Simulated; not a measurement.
# TiNi (P-1): further runs

Aim: see how the results for TiNi move with the level of theory and the settings. Levels: LDA, PBE, PBEsol. Tasks: relaxation of cell and atoms.

Everything below comes from runs of the program. Logs are shortened: lines on timing, memory, paths and dates and some standing lists are left out, and cuts for length are marked.

## Step 1: Starting point

The typed cell holds 4 atoms: a = 2.800 Å, b = 4.171 Å, c = 4.671 Å, α = 90.11°, β = 95.55°, γ = 90.02°.

The cell is a database's computed one.

## Step 2: Relaxation of cell and atoms, LDA, collinear spin, ferromagnetic start

The input, input.yaml:

```yaml
crystal:
  lattice:
    - [2.799886, 0.0, 0.0]
    - [-0.001309, 4.1710899291, 0.0]
    - [-0.451859, -0.0090649934, 4.6490631623]
  atoms:
    - { symbol: Ni, position: [0.020959, 0.24946, 0.178047], spin: 1.0 }
    - { symbol: Ni, position: [0.979041, 0.75054, 0.821953], spin: 1.0 }
    - { symbol: Ti, position: [0.564608, 0.749553, 0.288322], spin: 1.0 }
    - { symbol: Ti, position: [0.435392, 0.250447, 0.711678], spin: 1.0 }
hamiltonian:
  xc: lda
  pseudopotentials: { kind: paw }
magnetization:
  spin_polarized: true
kpoints:
  mp_grid: { grid: [10, 7, 6] }
scf:
  occupations: { method: fermi_dirac, width: 0.05 }
output:
  forces: true
  stress: true
  eigenvalues: true
relax:
  f_tol: 0.01
  max_steps: 40
  cell: { stress_tol: 0.05 }
```

Potentials or basis: built-in PAW.

Command:

```sh
$ dft run input.yaml --threads 2 --pin off --max-ram 5632MiB --backend cpu --events-out ev --progress --plain --runs-dir out
```

The program printed:

```text
Warning: RAYON_NUM_THREADS=2 ignored (pool sized by the plan → 2); use --threads N
Engine: dft, aarch64-unknown-linux-gnu
Pseudopotentials: kind: paw
Pseudopotential: Ni, paw, valence charge 18, recommended cutoff 420 eV (normal), Ni.paw
Pseudopotential: Ti, paw, valence charge 12, recommended cutoff 420 eV (normal), Ti.paw
Functional definition: SPW92
  exchange = slater_x
  correlation = pw_c
Crystal: 4 atoms, lattice volume = 54.294 Å³
Basis set: ecut = 420 eV, 1061 PW (Γ)
Bands: 39, of which v1, the nominal top of the filled ones, is band 30 counted from 1 (29 counted from 0)
Symmetry: 2 space group operations
Space group: P-1 (ITA 2), of the structure as read, at distance tolerance 3.8e-5 Å
Magnetic group: BNS 2.4 (UNI 4), of the structure as read, at distance tolerance 3.8e-5 Å
k-points: 212 of 420
Non-local potential: Ni, projectors of the file, l = 0: 3, l = 1: 2, l = 2: 3, l = 3: 1
Non-local potential: Ti, projectors of the file, l = 0: 3, l = 1: 2, l = 2: 3, l = 3: 1
PAW form: soft (Blöchl's): semilocal exchange-correlation on the pseudo side does not see the compensation charge
PAW frozen core: Ni, regenerated for the run's functional, and the local potential with it (the file was generated under x = pbe(κ = 0.804, μ = 0.2195149727645171), c = pbe(β = 0.06672455060314922))
PAW frozen core: Ti, regenerated for the run's functional, and the local potential with it (the file was generated under x = pbe(κ = 0.804, μ = 0.2195149727645171), c = pbe(β = 0.06672455060314922))
PAW one-centre angular grid: Ni, 590 points (default); XC on 64 Gauss nodes
PAW one-centre angular grid: Ti, 590 points (default); XC on 64 Gauss nodes
Initial density: superposition of atomic densities (chi_scale 0.1, normalization cell)
Starting moments: Σ|m| = 4 μB on 4 of 4 sites
Initial wavefunctions: pseudopotential atomic-orbital guess
Functional: x = slater, c = lda
SCF iter   1: F=—  HF=-16447.347564 eV  |F-HF|=—  |Δ(HF+E_count)|=         —  Δρ=8.45e-2 (↑8.45e-2 ↓3.17e-2)  dr2=3.15e0  dr2_m=1.12e0  M=1.798 μB ∫|m|=1.811 μB  β_m=0.30  ethr=3.10e-3  ⟨swp⟩=4.2  Hψ=50509  notcnv=0
Mixer restart at iter 1: flushing history
preconditioner: auto → Kerker (q_TF=auto, 2.774 Å⁻¹)  [metal: Δε(μ)=0.003 eV  Ē_g=5.030 eV  σ=0.050 eV  W_gap=0.01  n_scr=20 (ndim 8)  ℏωp=26.7 eV  f_vac=0.000  D(μ)=3.55/eV (n_scr^D=40)]
spin=Collinear: Kerker preconditioning applied to the charge; magnetization (m = ρ↑ − ρ↓) channel mixes plain (no charge-response kernel on spin).
SCF iter   2: F=—  HF=-16446.620715 eV  |F-HF|=—  |Δ(HF+E_count)|=   7.27e-1  Δρ=4.78e-2 (↑4.78e-2 ↓4.60e-2)  dr2=1.95e0  dr2_m=7.82e-1  M=1.586 μB ∫|m|=1.596 μB  β_m=0.47  ethr=3.10e-3  ⟨swp⟩=2.1  Hψ=27646  notcnv=0  defer=511
SCF iter   3: F=—  HF=-16447.726950 eV  |F-HF|=—  |Δ(HF+E_count)|=    1.11e0  Δρ=3.60e-2 (↑3.05e-2 ↓3.60e-2)  dr2=7.51e-1  dr2_m=4.58e-1  M=1.317 μB ∫|m|=1.326 μB  β_m=0.67  ethr=3.10e-3  ⟨swp⟩=2.7  Hψ=25572  notcnv=0  defer=511
SCF iter   4: F=—  HF=-16448.883059 eV  |F-HF|=—  |Δ(HF+E_count)|=    1.16e0  Δρ=3.03e-2 (↑7.05e-3 ↓3.03e-2)  dr2=4.40e-1  dr2_m=1.39e-1  M=0.701 μB ∫|m|=0.711 μB  β_m=0.87  ethr=1.25e-3  ⟨swp⟩=2.1  Hψ=24863  notcnv=0  defer=514
SCF iter   5: F=—  HF=-16448.900653 eV  |F-HF|=—  |Δ(HF+E_count)|=   1.76e-2  Δρ=1.93e-2 (↑1.93e-2 ↓1.56e-2)  dr2=4.89e-1  dr2_m=4.18e-3  M=0.195 μB ∫|m|=0.201 μB  β_m=0.93  ethr=7.34e-4  ⟨swp⟩=2.9  Hψ=27679  notcnv=0  defer=514
SCF iter   6: F=—  HF=-16448.993823 eV  |F-HF|=—  |Δ(HF+E_count)|=   9.32e-2  Δρ=1.76e-2 (↑1.76e-2 ↓1.50e-2)  dr2=3.90e-1  dr2_m=1.63e-3  M=0.150 μB ∫|m|=0.153 μB  β_m=0.87  ethr=7.34e-4  ⟨swp⟩=2.0  Hψ=22601  notcnv=0  defer=523
SCF iter   7: F=—  HF=-16448.940837 eV  |F-HF|=—  |Δ(HF+E_count)|=         —  Δρ=2.94e-3 (↑2.25e-3 ↓2.94e-3)  dr2=5.12e-3  dr2_m=1.95e-3  M=0.036 μB ∫|m|=0.041 μB  β_m=0.87  ethr=6.50e-4  ⟨swp⟩=2.0  Hψ=24908  notcnv=0  defer=523
Mixer restart at iter 7: flushing history
SCF iter   8: F=—  HF=-16448.945287 eV  |F-HF|=—  |Δ(HF+E_count)|=   4.45e-3  Δρ=5.56e-3 (↑5.56e-3 ↓5.27e-3)  dr2=3.81e-2  dr2_m=2.56e-4  M=0.017 μB ∫|m|=0.018 μB  β_m=0.87  ethr=8.53e-6  ⟨swp⟩=2.0  Hψ=35448  notcnv=0  defer=520
SCF iter   9: F=—  HF=-16448.939503 eV  |F-HF|=—  |Δ(HF+E_count)|=   5.78e-3  Δρ=5.03e-4 (↑5.03e-4 ↓3.74e-4)  dr2=5.16e-5  dr2_m=8.61e-5  M=0.011 μB ∫|m|=0.012 μB  β_m=0.93  ethr=8.53e-6  ⟨swp⟩=2.0  Hψ=32976  notcnv=0  defer=519
SCF iter  10: F=—  HF=-16448.939527 eV  |F-HF|=—  |Δ(HF+E_count)|=   2.44e-5  Δρ=2.39e-4 (↑2.39e-4 ↓1.65e-4)  dr2=5.31e-5  dr2_m=9.35e-6  M=0.003 μB ∫|m|=0.003 μB  β_m=0.97  ethr=8.60e-8  ⟨swp⟩=2.0  Hψ=23507  notcnv=0  defer=519
SCF iter  11: F=—  HF=-16448.939518 eV  |F-HF|=—  |Δ(HF+E_count)|=   9.32e-6  Δρ=1.32e-4 (↑1.25e-4 ↓1.32e-4)  dr2=2.81e-5  dr2_m=8.92e-8  M=0.000 μB ∫|m|=0.001 μB  β_m=0.98  ethr=8.60e-8  ⟨swp⟩=2.0  Hψ=22623  notcnv=0  defer=519
SCF iter  12: F=—  HF=-16448.939524 eV  |F-HF|=—  |Δ(HF+E_count)|=   5.66e-6  Δρ=1.21e-4 (↑1.19e-4 ↓1.21e-4)  dr2=2.22e-5  dr2_m=2.86e-8  M=0.000 μB ∫|m|=0.000 μB  β_m=0.88  ethr=4.68e-8  ⟨swp⟩=2.1  Hψ=18180  notcnv=0  defer=519
SCF iter  13: F=—  HF=-16448.939521 eV  |F-HF|=—  |Δ(HF+E_count)|=   2.65e-6  Δρ=2.95e-5 (↑2.78e-5 ↓2.95e-5)  dr2=1.24e-6  dr2_m=1.60e-8  M=0.000 μB ∫|m|=0.000 μB  β_m=0.82  ethr=3.70e-8  ⟨swp⟩=2.0  Hψ=20139  notcnv=0  defer=519
[... 296 lines left out ...]
SCF iter   5: F=—  HF=-16449.115681 eV  |F-HF|=—  |Δ(HF+E_count)|=   5.01e-8  Δρ=1.21e-6 (↑1.21e-6 ↓1.21e-6)  dr2=2.33e-9  dr2_m=1.03e-15  M=-0.000 μB ∫|m|=0.000 μB  β_m=0.63  ethr=1.73e-11  ⟨swp⟩=2.0  Hψ=22545  notcnv=0
SCF iter   6: F=—  HF=-16449.115681 eV  |F-HF|=—  |Δ(HF+E_count)|=   3.99e-9  Δρ=8.90e-7 (↑8.89e-7 ↓8.90e-7)  dr2=1.09e-9  dr2_m=3.10e-16  M=-0.000 μB ∫|m|=0.000 μB  β_m=0.66  ethr=3.89e-12  ⟨swp⟩=2.0  Hψ=22464  notcnv=0
SCF iter   7: F=—  HF=-16449.115681 eV  |F-HF|=—  |Δ(HF+E_count)|=   2.46e-9  Δρ=3.69e-7 (↑3.69e-7 ↓3.69e-7)  dr2=2.44e-10  dr2_m=2.56e-17  M=-0.000 μB ∫|m|=0.000 μB  β_m=0.76  ethr=1.82e-12  ⟨swp⟩=2.0  Hψ=22526  notcnv=0
SCF iter   8: F=—  HF=-16449.115681 eV  |F-HF|=—  |Δ(HF+E_count)|=  7.82e-10  Δρ=1.13e-7 (↑1.13e-7 ↓1.13e-7)  dr2=2.72e-11  dr2_m=3.15e-17  M=-0.000 μB ∫|m|=0.000 μB  β_m=0.67  ethr=1.00e-12  ⟨swp⟩=2.0  Hψ=22522  notcnv=0
SCF iter   9: F=—  HF=-16449.115681 eV  |F-HF|=—  |Δ(HF+E_count)|=  4.73e-11  Δρ=3.88e-8 (↑3.88e-8 ↓3.86e-8)  dr2=2.73e-12  dr2_m=2.33e-17  M=-0.000 μB ∫|m|=0.000 μB  β_m=0.84  ethr=1.00e-12  ⟨swp⟩=1.4  Hψ=16720  notcnv=0
SCF iter  10: F=-16449.115681 eV  HF=-16449.115681 eV  |F-HF|=2.55e-11  |Δ(HF+E_count)|=  2.18e-11  Δρ=1.14e-7 (↑1.14e-7 ↓1.14e-7)  dr2=2.88e-11  dr2_m=3.35e-19  M=0.000 μB ∫|m|=0.000 μB  ethr=1.00e-12  ⟨swp⟩=2.1  Hψ=47633  notcnv=0
the starting moments were not kept: the SCF closed with an absolute magnetisation of 7.3e-10 μB, where they sum to 4 μB in size (4 sites). That is at most 0.1 of that sum. Measured as dr2_m measures the in/out step, that magnetisation stands 2.0e-19 eV from none, at or under the dr2_threshold of 4.0e-11 eV: it is no larger than a step whose dr2_m would equal this threshold.
SCF 18 converged in 10 iterations: F = -16449.115681 eV  dr2 = 2.88e-11
relax step  18: F+E_penalty+E_count = -16449.11568111 eV  Δ(F+E_penalty+E_count) = -1.587e-4 eV  max|allowed force component| = 2.195e-3 eV/Å  Δτ_max = 0.0000 Å  P = +0.016 GPa  Ω = 51.379 Å³  stress off target by 4.95e-2 GPa  SCF on the basis re-selected at this cell (its energy is not comparable with the rows above)  (10 SCF iters)
basis re-selected at this cell: Δ(F+E_penalty+E_count) = -1.587e-4 eV, ΔP = +0.009 GPa vs the last step (what re-selecting the basis moved, of the pressure what is left beyond the Pulay correction that the steps carried, after the strain that the cell walked since its last selection, with what the two solves' SCF thresholds leave and, on support functions, any second-order correction that the steps lacked; it is no measure of the basis error at this ecutwfc). This SCF's stress stands 4.95e-2 GPa from its target on what of the cell is left free (relax.cell.stress_tol is 5.00e-2 GPa) and its largest allowed force component is 2.19e-3 eV/Å (relax.f_tol is 1.00e-2 eV/Å): within both
SCF converged after 10 iterations
Magnetization: 0.0000 μB (30.0000 up, 30.0000 down)
Absolute magnetization: 0.0000 μB (∫|ρ↑−ρ↓|, with the PAW one-centre terms)
Spin contamination: 0.0000 ħ² per cell (⟨S²⟩ above its minimum at these occupations)
Per-site moments (μB) at R_I (Å): [(-1.643745316389008e-10, 1.0224543487476856), (-1.64374863930965e-10, 1.022454348747686), (9.816197780856413e-11, 1.0224543487476856), (9.816233405730127e-11, 1.022454348747686)]
Free energy (F): -16449.115681 eV
Harris-Foulkes:  -16449.115681 eV  (|F-HF|=2.55e-11)
Internal energy: -16449.094798 eV  (E = F + TS)
E sigma→0 (E₀):  -16449.105240 eV
Entropy (-TS):   -0.020883 eV (-5.221 meV/atom)
Fermi energy:    16.780058 eV
--- Per-component energies (eV) ---
  E_band       = -865.630003
  E_kinetic    = 1119.561996
  E_local      = -9280.155690  (includes V_loc(G=0)·N_el)
  E_nonlocal   = 1291.875877
  E_hartree    = 3928.170636
  E_xc         = -367.162317
  E_vxc        = -468.396506  (∫ρ·V_xc dr)
  E_paw        = -5118.682955  (= ΣΔE_a)
  E_vpaw       = -1384.857598  (= ΣTr[D̂ρ^β])
  E_aug_tail   = 0.001044  (compensation charges beyond the density's cutoff)
  E_ewald      = -8024.223532
  E_core_change = 1.520142  (= ΣΔE_core)
  E_smearing   = -0.020883  (= −TS)
  E_closure    = 0.000000  (closes the sum)
  Σ components = -16449.115681   (vs F -16449.115681, Δ=0.00e0)
--- Forces (eV/Å), atoms counted from 1 ---
  atom   1  Ni     0.00089843    -0.00020191     0.00052842
  atom   2  Ni    -0.00089843     0.00020191    -0.00052842
  atom   3  Ti    -0.00122834    -0.00079923    -0.00219471
  atom   4  Ti     0.00122834     0.00079923     0.00219471
  max |Σ_I F_I| component: 0.00e0 eV/Å
--- Stress (GPa, compression-positive) ---
        0.017296       0.000996      -0.033625
        0.000996       0.018559       0.005929
       -0.033625       0.005929       0.013598
  P = ⅓ Tr σ = 0.0165 GPa (0.165 kbar)
--- Band table (eV; the first three rows and the last of 424) ---
  k-point 0 ↑: bands = ["-86.1506", "-86.1403", "-47.0516", "-46.9897", "-46.9894", "-46.9539", "-46.9005", "-46.8907", "-39.5558", "-39.5080", "-16.2148", "-16.1769", "-16.0512", "-15.9715", "-15.9184", "-15.8778", "8.8803", "12.3610", "12.7601", "12.7791", "12.9732", "14.0135", "14.3550", "14.5644", "14.5960", "14.7587", "14.9769", "14.9908", "16.1552", "16.8619", "17.2591", "17.3056", "18.5101", "18.6079", "18.8940", "19.2696", "19.2859", "19.7238", "19.8548"]
  k-point 1 ↑: bands = ["-86.1506", "-86.1403", "-47.0515", "-46.9896", "-46.9894", "-46.9543", "-46.9005", "-46.8907", "-39.5531", "-39.5099", "-16.2077", "-16.1666", "-16.0585", "-15.9869", "-15.9201", "-15.8758", "9.1036", "12.4120", "12.6061", "12.8632", "12.9148", "13.9805", "14.2049", "14.5078", "14.5987", "14.7918", "14.8883", "14.9640", "16.0803", "16.8342", "17.2158", "17.3505", "17.8723", "18.7176", "19.0496", "19.2912", "19.3069", "19.8326", "20.2411"]
  k-point 2 ↑: bands = ["-86.1506", "-86.1403", "-47.0514", "-46.9895", "-46.9894", "-46.9551", "-46.9006", "-46.8906", "-39.5467", "-39.5147", "-16.1910", "-16.1377", "-16.0759", "-16.0259", "-15.9231", "-15.8722", "9.7218", "11.8548", "12.6205", "12.9223", "13.1269", "13.9076", "13.9236", "14.3467", "14.6043", "14.6585", "14.8452", "14.9129", "15.9765", "16.8274", "16.9792", "17.4473", "17.5359", "18.6661", "18.9119", "19.3544", "19.3942", "19.7945", "21.6686"]
  k-point 211 ↓: bands = ["-86.1448", "-86.1425", "-47.0362", "-47.0262", "-46.9584", "-46.9543", "-46.9241", "-46.9213", "-39.4744", "-39.4720", "-16.3736", "-16.3697", "-16.0954", "-16.0882", "-16.0203", "-16.0065", "12.3080", "12.5364", "13.0762", "13.1241", "13.6737", "13.7878", "14.1313", "14.1741", "14.5403", "14.7658", "15.7755", "15.9426", "16.0097", "16.1902", "17.0060", "17.3174", "17.5343", "17.7361", "19.2521", "19.5663", "19.8591", "20.1913", "21.7146"]
--- Relaxed structure (16 steps of the walk, 15 accepted, 2 SCFs on fresh bases) ---
  F+E_penalty+E_count = -16449.11568111 eV   max|allowed force component| = 2.195e-3 eV/Å   (the final SCF, on the basis selected at the relaxed cell)
  cell:  # Å, volume = 51.3786 Å³
    - [2.8262058672230523, 0.0005689457158560113, -0.260357949285882]
    - [-0.00047372633549486566, 3.934378486142963, 0.0036473705368849163]
    - [-0.8884191233084726, -0.004712711177656092, 4.702484825927091]
  atoms:
    - { symbol: Ni, position: [0.08001049690412043, 0.25001285569431736, 0.1701472889364855] }
    - { symbol: Ni, position: [0.9199895030958793, 0.7499871443056824, 0.8298527110635145] }
    - { symbol: Ti, position: [0.6371847224211795, 0.7500251191026295, 0.28644875567834915] }
    - { symbol: Ti, position: [0.36281527757882026, 0.24997488089737044, 0.7135512443216508] }
```

Wall time 9 min (2 threads of Arm Neoverse V2, shared host); peak memory 0.84 GiB.

Results:

```yaml
Free_energy: -16449.1157 eV
Relaxed_volume: 12.84 Å³/atom
Relaxed_cell: a = 2.838 Å, b = 3.934 Å, c = 4.786 Å, α = 90.00°, β = 105.96°, γ = 90.00°
Space_group_after_relaxing_to_0.05_Å: P2_1/m (No. 11)
Energy_gained_by_relaxing: 44.0 meV/atom
Ionic_steps: 17
Pressure_after_relaxing: 0.0 GPa
Band_gap_on_the_k_mesh: none (metal or under the smearing width)
Net_moment: 0.00 μB per cell
Absolute_moment: 0.00 μB per cell
```

Forces on the atoms (eV/Å):
```
Ni   0.001  0.000  0.001
Ni  -0.001  0.000 -0.001
Ti  -0.001 -0.001 -0.002
Ti   0.001  0.001  0.002
```

The path:
```csv
step,energy change (eV),largest force (eV/Å),volume (Å³)
1,0.0000,0.3329,54.29
2,-0.1505,0.1755,50.35
3,-0.1559,0.0567,50.50
4,-0.1576,0.0317,50.48
5,-0.1592,0.0171,50.57
6,-0.1600,0.0218,50.64
7,-0.1614,0.1283,50.89
8,-0.1719,0.0606,51.27
9,-0.1728,0.0153,51.35
10,-0.1731,0.0144,51.32
11,-0.1732,0.0022,51.29
12,-0.1732,0.0011,51.31
13,-0.1750,0.0019,51.31
14,-0.1758,0.0066,51.39
15,-0.1760,0.0014,51.38
16,-0.1760,0.0026,51.38
17,-0.1762,0.0026,51.38
```

Final structure:
```xyz
4
Lattice="2.8262 0.0006 -0.2604 -0.0005 3.9344 0.0036 -0.8884 -0.0047 4.7025" Properties=species:S:1:pos:R:3 pbc="T T T"
Ni    0.0748    0.9829    0.7802
Ni    1.8625    2.9473    3.6656
Ti    1.5460    2.9499    1.1839
Ti    0.3913    0.9803    3.2619
```

Caveat: the plane-wave basis is chosen anew once the cell has moved, so the energies of steps on either side of that aren't comparable; the PAW data sets come from PBE, with cores solved anew for the run's functional, which leaves a small shift of forces and pressure; the starting moments weren't kept.

## Step 3: Relaxation of cell and atoms, PBE, collinear spin, ferromagnetic start

input.yaml, as its differences from that of step 2:

```diff
@@ -11,3 +11,3 @@
 hamiltonian:
-  xc: lda
+  xc: pbe
   pseudopotentials: { kind: paw }
```

Potentials or basis: built-in PAW.

Command:

```sh
$ dft run input.yaml --threads 2 --pin off --max-ram 5632MiB --backend cpu --events-out ev --progress --plain --runs-dir out
```

It took 8.3 min on 2 threads of Arm Neoverse V2, shared host; peak memory 0.87 GiB.

The run converged. Its results:

```yaml
Free_energy: -16680.4150 eV
Relaxed_volume: 13.84 Å³/atom
Relaxed_cell: a = 2.934 Å, b = 4.022 Å, c = 4.861 Å, α = 90.00°, β = 105.12°, γ = 90.00°
Space_group_after_relaxing_to_0.05_Å: P2_1/m (No. 11)
Energy_gained_by_relaxing: 10.9 meV/atom
Ionic_steps: 14
Pressure_after_relaxing: 0.0 GPa
Band_gap_on_the_k_mesh: none (metal or under the smearing width)
Net_moment: 0.00 μB per cell
Absolute_moment: 0.00 μB per cell
```

The path:
| step | energy change (eV) | largest force (eV/Å) | volume (Å³) |
| --- | --- | --- | --- |
| 1 | 0.0000 | 0.1614 | 54.29 |
| 2 | -0.0060 | 0.0871 | 54.66 |
| 3 | -0.0112 | 0.0689 | 54.79 |
| 4 | -0.0332 | 0.1246 | 55.18 |
| 5 | -0.0382 | 0.0273 | 55.25 |
| 6 | -0.0385 | 0.0089 | 55.21 |
| 7 | -0.0385 | 0.0015 | 55.25 |
| 8 | -0.0415 | 0.0013 | 55.25 |
| 9 | -0.0424 | 0.0055 | 55.35 |
| 10 | -0.0430 | 0.0215 | 55.41 |
| 11 | -0.0434 | 0.0278 | 55.29 |
| 12 | -0.0437 | 0.0032 | 55.36 |
| 13 | -0.0437 | 0.0006 | 55.37 |
| 14 | -0.0438 | 0.0007 | 55.37 |

Final structure:
```yaml
crystal:
  lattice:
    - [2.92384, 0.00059, -0.24285]
    - [-0.00050, 4.02211, 0.00373]
    - [-0.87511, -0.00480, 4.78109]
  atoms:
    - { symbol: Ni, position: [0.07590, 0.25000, 0.17000] }
    - { symbol: Ni, position: [0.92410, 0.75000, 0.83000] }
    - { symbol: Ti, position: [0.63117, 0.75000, 0.28591] }
    - { symbol: Ti, position: [0.36883, 0.25000, 0.71409] }
```

Levels at points of the mesh, in eV from the Fermi level:
Spin up:
```tsv
k point	band 26	band 27	band 28	band 29	band 30	band 31	band 32	band 33	band 34	band 35
(0.00, 0.00, 0.00)	-1.78	-1.65	-1.60	-0.59	0.17	0.48	0.56	1.56	1.68	1.91
(0.00, 0.00, -0.50)	-1.91	-1.76	-1.72	-0.71	0.07	0.16	0.74	0.74	1.54	2.02
(-0.50, 0.00, 0.00)	-1.86	-1.31	-1.27	-1.03	-0.54	0.10	0.65	0.87	1.30	1.61
(-0.50, 0.00, -0.50)	-1.76	-1.34	-1.24	-0.94	-0.49	0.33	0.55	0.72	1.56	1.83
```
Spin down:
```tsv
k point	band 27	band 28	band 29	band 30	band 31	band 32	band 33	band 34
(0.00, 0.00, 0.00)	-1.65	-1.60	-0.59	0.17	0.48	0.56	1.56	1.68
(0.00, 0.00, -0.50)	-1.76	-1.72	-0.71	0.07	0.16	0.74	0.74	1.54
(-0.50, 0.00, 0.00)	-1.31	-1.27	-1.03	-0.54	0.10	0.65	0.87	1.30
(-0.50, 0.00, -0.50)	-1.34	-1.24	-0.94	-0.49	0.33	0.55	0.72	1.56
```

Caveat: the plane-wave basis is chosen anew once the cell has moved, so the energies of steps on either side of that aren't comparable; the starting moments weren't kept.

[end of part 1 of 2]
